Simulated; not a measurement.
# SnS2: response to strain

SnS2 is deformed so: zz strain of -1 %. What stress and forces result, by LAPW, PAW and all-electron datasets made for the crystal?

Program: an electronic-structure code. Level of theory: DFT PBE, scalar-relativistic. These are calculated values, not measurements.

**1. The system as given**

It takes space group P-3m1 (No. 164, trigonal). Conventional cell: a = 3.598 Å, b = 3.598 Å, c = 5.494 Å, α = 90.00°, β = 90.00°, γ = 120.00°. Around Sn (site symmetry -3m) lie 6 S at 2.53 Å. Around S (site symmetry 3m) lie 3 Sn at 2.53 Å.

Structure file:

```cif
data_structure
_symmetry_space_group_name_H-M 'P 1'
_symmetry_Int_Tables_number 1
_cell_length_a 3.5983
_cell_length_b 3.5983
_cell_length_c 5.4940
_cell_angle_alpha 90.000
_cell_angle_beta 90.000
_cell_angle_gamma 120.000
_cell_volume 61.60
loop_
_atom_site_label
_atom_site_type_symbol
_atom_site_fract_x
_atom_site_fract_y
_atom_site_fract_z
_atom_site_occupancy
Sn1 Sn 0.00000 0.00000 0.00000 1
S1 S 0.66667 0.33333 0.26390 1
S2 S 0.33333 0.66667 0.73610 1
```

Atoms are numbered in the order of the input: Sn1, S2, S3.

**2. After the deformation**

Space group P-3m1 before, P-3m1 after.

**3. Full-potential LAPW**

Contents of input.yaml:

```yaml
crystal:
  lattice:
    - [3.5983003419, 0.0, 0.0]
    - [-1.7991501709, 3.1162195065, 0.0]
    - [0.0, 0.0, 5.43906]
  atoms:
    - { symbol: Sn, position: [0.0, 0.0, 0.0] }
    - { symbol: S, position: [0.6666666667, 0.3333333333, 0.2639] }
    - { symbol: S, position: [0.3333333333, 0.6666666667, 0.7361] }
kpoints:
  mp_grid: { grid: [10, 10, 6] }
  band_path:
    path:
      - [0.0, 0.0, 0.0]
      - [0.5, 0.0, 0.0]
      - [0.3333333333, 0.3333333333, 0.0]
      - [0.0, 0.0, 0.0]
      - [0.0, 0.0, 0.5]
      - [0.5, 0.0, 0.5]
      - [0.3333333333, 0.3333333333, 0.5]
      - [0.0, 0.0, 0.5]
      - [0.5, 0.0, 0.5]
    npoints: 5
scf:
  occupations: { method: fermi_dirac, width: 0.01 }
hamiltonian:
  xc: pbe
  pseudopotentials: { kind: all_electron, lapw: { basis_error: 0.001 } }
output:
  forces: true
  stress: true
  eigenvalues: true
```

Command:

```console
> dft run input.yaml --threads 1 --pin off --max-ram 4096MiB --backend cpu --events-out ev --progress --plain --runs-dir out
```

The program printed (excerpt; [...] marks lines left out):

```text
LAPW: plane waves up to 8.021 Å⁻¹, error target 1.0e-3 eV per atom; small_component_spin mean_spin; S in spheres of 1.099 Å, 14 of its electrons in bands, Dirac shells []; Sn in spheres of 1.426 Å, 22 of its electrons in bands, Dirac shells []
[...]
Pseudopotentials: kind: all_electron
Pseudopotential: Sn, LAPW, valence charge 22, Koelling and Harmon's equation, gaussian nucleus
Pseudopotential: S, LAPW, valence charge 14, Koelling and Harmon's equation, gaussian nucleus
Functional definition: PBE
[...]
Crystal: 3 atoms, lattice volume = 60.989 Å³
Basis set: ecut = 245.1387943480648 eV, 535 PW (Γ), exchange–correlation at level 2
Bands: 30, of which v1, the nominal top of the filled ones, is band 25 counted from 1 (24 counted from 0)
Symmetry: 12 space group operations
Space group: P-3m1 (ITA 164), of the structure as read, at distance tolerance 3.9e-5 Å
k-points: 72 of 600
[...]
SCF iter   1: F=—  HF=-189816.150163 eV  |F-HF|=—  |Δ(HF+E_count)|=         —  Δρ=3.95e-2  dr2=1.42e0  ethr=2.83e-3  ⟨swp⟩=2.0  Hψ=14856  notcnv=0
[...]
the basis was enlarged: its passes take 1.3 MiB over the memory plan, 1 of 1 planned eigensolver slots
[...]
SCF iter   8: F=-189815.636148 eV  HF=-189815.636148 eV  |F-HF|=7.57e-8  |Δ(HF+E_count)|=   3.21e-6  Δρ=9.75e-6  dr2=8.11e-8  ethr=2.84e-9  ⟨swp⟩=3.0  Hψ=6408  notcnv=0
[...]
NSCF: frozen V_eff on 41 k-points
SCF converged after 8 iterations
Free energy (F): -189815.636148 eV
[...]
E sigma→0 (E₀):  -189815.636148 eV
Fermi energy:    10.878187 eV
[...]
--- Forces (eV/Å), atoms counted from 1 ---
  atom   1  Sn    -0.00000000     0.00000000     0.00000000
  atom   2  S      0.00000000     0.00000000     0.60550613
  atom   3  S     -0.00000000    -0.00000000    -0.60550613
[...]
--- Stress (GPa, compression-positive) ---
       10.045807       0.000000       0.000000
        0.000000      10.045807       0.000000
        0.000000       0.000000      10.981284
  P = ⅓ Tr σ = 10.3576 GPa (103.576 kbar)
--- Band table (eV; the first three rows and the last of 72) ---
[...]
```

Run time: 25 s. Hardware: 1 thread of Intel Xeon Platinum 8488C (Sapphire Rapids), shared host; peak memory 0.51 GiB.

In short: pressure 10.36 GPa; gap 1.06 eV; largest force 0.606 eV/Å.

**4. PAW on the default files**

Contents of input.yaml:

```yaml
crystal:
  lattice:
    - [3.5983003419, 0.0, 0.0]
    - [-1.7991501709, 3.1162195065, 0.0]
    - [0.0, 0.0, 5.43906]
  atoms:
    - { symbol: Sn, position: [0.0, 0.0, 0.0] }
    - { symbol: S, position: [0.6666666667, 0.3333333333, 0.2639] }
    - { symbol: S, position: [0.3333333333, 0.6666666667, 0.7361] }
kpoints:
  mp_grid: { grid: [10, 10, 6] }
scf:
  occupations: { method: fermi_dirac, width: 0.01 }
hamiltonian:
  xc: pbe
  pseudopotentials: { kind: paw }
output:
  forces: true
  stress: true
  eigenvalues: true
  efg: { contact_densities: true }
```

Command:

```console
> dft run input.yaml --threads 1 --pin off --max-ram 4096MiB --backend cpu --events-out ev --progress --plain --runs-dir out
```

The program printed (excerpt; [...] marks lines left out):

```text
Sn: output.efg is read without spin–orbit coupling, which moves field gradients at and beside such atoms by some per cent and up to a factor of two; PAW files take it under magnetization.noncollinear and magnetization.spin_orbit
[...]
Pseudopotentials: kind: paw
Pseudopotential: Sn, paw, valence charge 14, recommended cutoff 420 eV (normal)
Pseudopotential: S, paw, valence charge 6, recommended cutoff 420 eV (normal)
[... 1 set-up line as earlier in the session ...]
[...]
Crystal: 3 atoms, lattice volume = 60.989 Å³
Basis set: ecut = 420 eV, 1147 PW (Γ), exchange–correlation on 50×50×80 points (8 copies of the dense FFT grid, shifted against one another)
Bands: 17, of which v1, the nominal top of the filled ones, is band 13 counted from 1 (12 counted from 0)
[... 2 set-up lines as earlier in the session ...]
k-points: 72 of 600
[...]
--- Stress (GPa, compression-positive) ---
       10.062867       0.000000       0.000000
        0.000000      10.062867       0.000000
        0.000000       0.000000      10.993326
  P = ⅓ Tr σ = 10.3730 GPa (103.730 kbar)
--- PAW observables at the nuclei: V_zz in 10²¹ V/m², potentials from the cell's mean, atoms counted from 1 ---
  atom   1  Sn V_zz =    +1.277244   η = 0.0000   by run symmetry: allowed
            electrostatic potential = -8171.452567 V   contact ρ = 1236304.041364 e/Å³
  atom   2  S  V_zz =    -4.793371   η = 0.0000   by run symmetry: allowed
            electrostatic potential = -1635.965569 V   contact ρ = 19771.500980 e/Å³
  atom   3  S  V_zz =    -4.793371   η = 0.0000   by run symmetry: allowed
            electrostatic potential = -1635.965569 V   contact ρ = 19771.500980 e/Å³
--- Band table (eV; the first three rows and the last of 72) ---
  k-point 0: bands = ["-12.9534", "-12.9534", "-12.9010", "-12.8667", "-12.8667", "-6.2953", "-3.7785", "1.9981", "7.3039", "7.3039", "7.4903", "7.4903", "8.4839", "10.2401", "11.5975", "13.6068", "13.6068"]
[...]
```

It took 4.5 s on 1 thread of Intel Xeon Platinum 8488C (Sapphire Rapids), shared host; peak memory 0.45 GiB.

Result: pressure 10.37 GPa; gap on the k mesh 1.06 eV; largest force 0.608 eV/Å; Vzz Sn1 1.28 (η = 0.00), S2 -4.79 (η = 0.00) (10²¹ V/m²).

**5. Datasets made for this crystal**

input.yaml: that of step 4 with these lines changed.

```diff
@@ -15,3 +15,3 @@
   xc: pbe
-  pseudopotentials: { kind: paw }
+  pseudopotentials: { kind: all_electron, datasets: crystal }
 output:
```

Command:

```console
> dft run input.yaml --threads 1 --pin off --max-ram 4096MiB --backend cpu --events-out ev --progress --plain --runs-dir out
```

The program printed:

```text
hamiltonian.pseudopotentials.datasets: crystal makes datasets for this crystal and solves the spheres of its atoms anew in each pass: cutoff 260.0 eV, the density's 1040.0 eV; for an error of 0.50 meV an atom under PBE, 1.5 meV for the cell; an energy difference from a run of another recipe may be off by several times the error for the cell, under r2SCAN by more, where some 0.1 meV an atom stays at smaller errors; S in spheres of 1.148 Å, 6 of its electrons in bands; Sn in spheres of 1.371 Å, 14 of its electrons in bands, 8 on its site; only band paths and densities of states list, in semicore columns, the levels of the semicore shells that are solved separately: 4s of Sn, 4p of Sn
Sn: output.efg is read without spin–orbit coupling, which moves field gradients at and beside such atoms by some per cent and up to a factor of two; PAW files take it under magnetization.noncollinear and magnetization.spin_orbit
Engine: dft
[... 1 set-up line as earlier in the session ...]
Pseudopotential: Sn, paw, valence charge 22, recommended cutoff 260 eV (normal), Koelling and Harmon's equation, gaussian nucleus
Pseudopotential: S, paw, valence charge 6, recommended cutoff 260 eV (normal), Koelling and Harmon's equation, gaussian nucleus
[... 1 set-up line as earlier in the session ...]
  parameter kappa = 0.804
  parameter beta = 0.06672455060314922
  exchange = pbe_x(kappa = kappa, mu = beta*pi^2/3)
  correlation = pbe_c(beta = beta)
Crystal: 3 atoms, lattice volume = 60.989 Å³
Basis set: ecut = 260 eV, 579 PW (Γ), exchange–correlation on 40×40×60 points (8 copies of the dense FFT grid, shifted against one another)
Bands: 17, of which v1, the nominal top of the filled ones, is band 13 counted from 1 (12 counted from 0)
[... 2 set-up lines as earlier in the session ...]
k-points: 72 of 600
Non-local potential: Sn, projectors of the file, l = 0: 1, l = 1: 1, l = 2: 2
Non-local potential: S, projectors of the file, l = 0: 1, l = 1: 1, l = 2: 2
PAW form: soft (Blöchl's): semilocal exchange-correlation on the pseudo side does not see the compensation charge
PAW one-centre angular grid: Sn, 590 points (default); XC on its mesh's 1863 points in the sphere
PAW one-centre angular grid: S, 110 points (default); XC on its mesh's 1929 points in the sphere
Initial density: superposition of atomic densities (neutral atoms: chi_scale 0, normalization atom)
Initial wavefunctions: pseudopotential atomic-orbital guess
Functional: x = pbe(κ = 0.804, μ = 0.2195149727645171), c = pbe(β = 0.06672455060314922)
iter 1 solved again at ethr=5.92e-3 eV; its pass at ethr=1.00e-1 eV (dr2=1.54e0 eV) is discarded
SCF iter   1: F=—  HF=-189816.059064 eV  |F-HF|=—  |Δ(HF+E_count)|=         —  Δρ=4.32e-2  dr2=1.66e0  ethr=5.92e-3  ⟨swp⟩=3.2  Hψ=6469  notcnv=0
preconditioner: auto → Resta (q_TF=auto, 2.367 Å⁻¹)  ε∞=3.3  [insulator: Δε(μ)=1.561 eV  Ē_g=15.998 eV  σ=0.010 eV  W_gap=1.00  n_scr=22 (ndim 8)  ℏωp=24.2 eV  f_vac=0.000  D(μ)=0.00/eV (n_scr^D=0)  ε∞_Penn≈3.3]
SCF iter   2: F=—  HF=-189815.664363 eV  |F-HF|=—  |Δ(HF+E_count)|=   3.95e-1  Δρ=1.94e-2  dr2=2.41e-1  ethr=5.92e-3  ⟨swp⟩=3.1  Hψ=2673  notcnv=0  defer=4
iter 3 solved again at ethr=6.29e-5 eV; its pass at ethr=9.29e-4 eV (dr2=1.64e-2 eV) is discarded
SCF iter   3: F=—  HF=-189815.633660 eV  |F-HF|=—  |Δ(HF+E_count)|=   3.07e-2  Δρ=5.95e-3  dr2=1.62e-2  ethr=6.29e-5  ⟨swp⟩=3.1  Hψ=6087  notcnv=0  defer=31
SCF iter   4: F=—  HF=-189815.635397 eV  |F-HF|=—  |Δ(HF+E_count)|=   1.74e-3  Δρ=1.47e-3  dr2=1.07e-3  ethr=6.23e-5  ⟨swp⟩=3.3  Hψ=3022  notcnv=0  defer=19
SCF iter   5: F=—  HF=-189815.637075 eV  |F-HF|=—  |Δ(HF+E_count)|=   1.68e-3  Δρ=4.25e-4  dr2=1.12e-4  ethr=4.10e-6  ⟨swp⟩=3.6  Hψ=3345  notcnv=0  defer=24
SCF iter   6: F=—  HF=-189815.637187 eV  |F-HF|=—  |Δ(HF+E_count)|=   1.12e-4  Δρ=1.61e-4  dr2=1.60e-5  ethr=4.31e-7  ⟨swp⟩=3.1  Hψ=2860  notcnv=0  defer=9
SCF iter   7: F=—  HF=-189815.637221 eV  |F-HF|=—  |Δ(HF+E_count)|=   3.45e-5  Δρ=3.04e-5  dr2=8.29e-7  ethr=6.16e-8  ⟨swp⟩=3.1  Hψ=2854  notcnv=0  defer=5
SCF iter   8: F=—  HF=-189815.637222 eV  |F-HF|=—  |Δ(HF+E_count)|=   1.17e-6  Δρ=1.09e-5  dr2=1.06e-7  ethr=3.19e-9  ⟨swp⟩=3.1  Hψ=2672  notcnv=0  defer=4
SCF iter   9: F=-189815.637223 eV  HF=-189815.637223 eV  |F-HF|=4.95e-10  |Δ(HF+E_count)|=   1.84e-7  Δρ=2.69e-6  dr2=6.58e-9  ethr=4.07e-10  ⟨swp⟩=3.0  Hψ=3061  notcnv=0  defer=2
SCF 1 converged in 9 iterations: F = -189815.637218 eV  dr2 = 6.58e-9
  Residual-converged pass: ⟨swp⟩=3.0  Hψ=2334  notcnv=0  max |occ|·‖R‖ = 6.4e-6 eV (tolerance 6.5e-6 eV)  dr2=6.78e-9  dr2_onsite=3.54e-9  max |Δocc| = 0.0e0
SCF converged after 9 iterations
Free energy (F): -189815.637218 eV
Harris-Foulkes:  -189815.637218 eV  (|F-HF|=4.95e-10)
Internal energy: -189815.637218 eV  (E = F + TS)
E sigma→0 (E₀):  -189815.637218 eV
Past the cutoff: the bands carry plane waves up to 1.75 times it, of which those up to 1.5 times it add -0.000212 eV an atom, each by itself; the spheres take 0.000222 eV an atom off the energy for waves past 1.75 times it
By the cutoff:   a pressure is off by up to 0.006 GPa (1.2 times the spheres' own share and the shells' term, over an atom's volume, and 0.004 GPa: a bound that held against runs at twice the plane waves)
Past the cutoffs: a stress includes 0.0016 GPa for waves and charges beyond them, in addition to the slope of what the spheres take
In the spheres:  the bands' charges fall short by 5.4e-7 e at most (sound up to 1e-3), those of shells solved beside the bands by 1.9e-8 e (sound up to 5e-4)
Fermi energy:    10.878123 eV
--- Per-component energies (eV) ---
  The terms above E_closure are by the made datasets' own strengths, without shells solved beside the bands.
--- Forces (eV/Å), atoms counted from 1 ---
  atom   1  Sn    -0.00000000     0.00000000     0.00000000
  atom   2  S      0.00000000     0.00000000     0.60536065
  atom   3  S     -0.00000000    -0.00000000    -0.60536065
  max |Σ_I F_I| component: 1.11e-16 eV/Å
--- Stress (GPa, compression-positive) ---
       10.042211       0.000000       0.000000
        0.000000      10.042211       0.000000
        0.000000       0.000000      10.977859
  P = ⅓ Tr σ = 10.3541 GPa (103.541 kbar)
  It holds what live shells' own plane waves past their cutoff add
--- PAW observables at the nuclei: V_zz in 10²¹ V/m², potentials from the cell's mean, atoms counted from 1 ---
  atom   1  Sn V_zz =    +1.304773   η = 0.0000   by run symmetry: allowed
            electrostatic potential = -8171.226186 V   contact ρ = 1236216.076149 e/Å³
  atom   2  S  V_zz =    -4.788963   η = 0.0000   by run symmetry: allowed
            electrostatic potential = -1635.807371 V   contact ρ = 19789.586042 e/Å³
  atom   3  S  V_zz =    -4.788963   η = 0.0000   by run symmetry: allowed
            electrostatic potential = -1635.807371 V   contact ρ = 19789.586042 e/Å³
--- Band table (eV; the first three rows and the last of 72) ---
  k-point 0: bands = ["-11.0950", "-11.0950", "-11.0431", "-11.0087", "-11.0087", "-4.4175", "-1.9019", "3.8702", "9.1795", "9.1795", "9.3656", "9.3656", "10.3547", "12.1203", "13.4744"]
  k-point 1: bands = ["-11.0950", "-11.0950", "-11.0429", "-11.0087", "-11.0087", "-4.3481", "-2.0804", "4.2188", "9.1055", "9.1055", "9.4670", "9.4670", "9.6338", "12.6174", "13.5296"]
  k-point 2: bands = ["-11.0950", "-11.0950", "-11.0426", "-11.0088", "-11.0088", "-4.1794", "-2.4453", "5.0674", "8.4064", "9.0265", "9.0265", "9.6027", "9.6027", "13.2360", "13.6405"]
  k-point 71: bands = ["-11.1433", "-11.1106", "-11.0172", "-11.0008", "-10.9772", "-1.7556", "-1.4958", "2.6318", "5.2080", "5.4725", "6.1279", "9.7776", "9.8145", "13.4075", "15.3169"]
```

Wall time 15 s (1 thread of Intel Xeon Platinum 8488C (Sapphire Rapids), shared host); peak memory 0.7 GiB.

Read from it: pressure 10.35 GPa; gap on the k mesh 1.06 eV; largest force 0.605 eV/Å; Vzz Sn1 1.30 (η = 0.00), S2 -4.79 (η = 0.00) (10²¹ V/m²).

**6. Stress and forces compared**

Stress (GPa, compression positive):

| method | xx | yy | zz | yz | xz | xy |
| --- | --- | --- | --- | --- | --- | --- |
| LAPW | 10.05 | 10.05 | 10.98 | 0.00 | 0.00 | 0.00 |
| PAW | 10.06 | 10.06 | 10.99 | 0.00 | 0.00 | 0.00 |
| crystal datasets | 10.04 | 10.04 | 10.98 | 0.00 | 0.00 | 0.00 |

Forces (eV/Å):

| atom | LAPW x | LAPW y | LAPW z | PAW x | PAW y | PAW z | crystal datasets x | crystal datasets y | crystal datasets z |
| --- | --- | --- | --- | --- | --- | --- | --- | --- | --- |
| Sn1 | 0.000 | 0.000 | 0.000 | 0.000 | 0.000 | 0.000 | 0.000 | 0.000 | 0.000 |
| S2 | 0.000 | 0.000 | 0.606 | 0.000 | 0.000 | 0.608 | 0.000 | 0.000 | 0.605 |
| S3 | 0.000 | 0.000 | -0.606 | 0.000 | 0.000 | -0.608 | 0.000 | 0.000 | -0.605 |

| method | pressure (GPa) | gap on the k mesh (eV) | largest force (eV/Å) | Vzz Sn1 (10²¹ V/m²) | Vzz S2 (10²¹ V/m²) | SCF cycles, all passes |
| --- | --- | --- | --- | --- | --- | --- |
| LAPW | 10.36 | 1.06 | 0.606 | – | – | 8 |
| PAW | 10.37 | 1.06 | 0.608 | 1.28 | -4.79 | 6 |
| crystal datasets | 10.35 | 1.06 | 0.605 | 1.30 | -4.79 | 9 |

**7. Outcome**

| quantity | value |
| --- | --- |
| pressure | LAPW 10.36, PAW 10.37, crystal datasets 10.35 GPa |
| largest shear or deviatoric stress (LAPW) | 0.62 GPa |

The largest part of the stress beyond the pressure is 0.62 GPa in size, in the zz component; the atoms are carried along and not relaxed. No run of the undeformed cell stands beside it, so the pressure holds what the given cell had before the change. PAW: stress within 0.02 GPa of LAPW, forces within 3 meV/Å. Crystal datasets: stress within 0.01 GPa of LAPW, forces within 1 meV/Å.
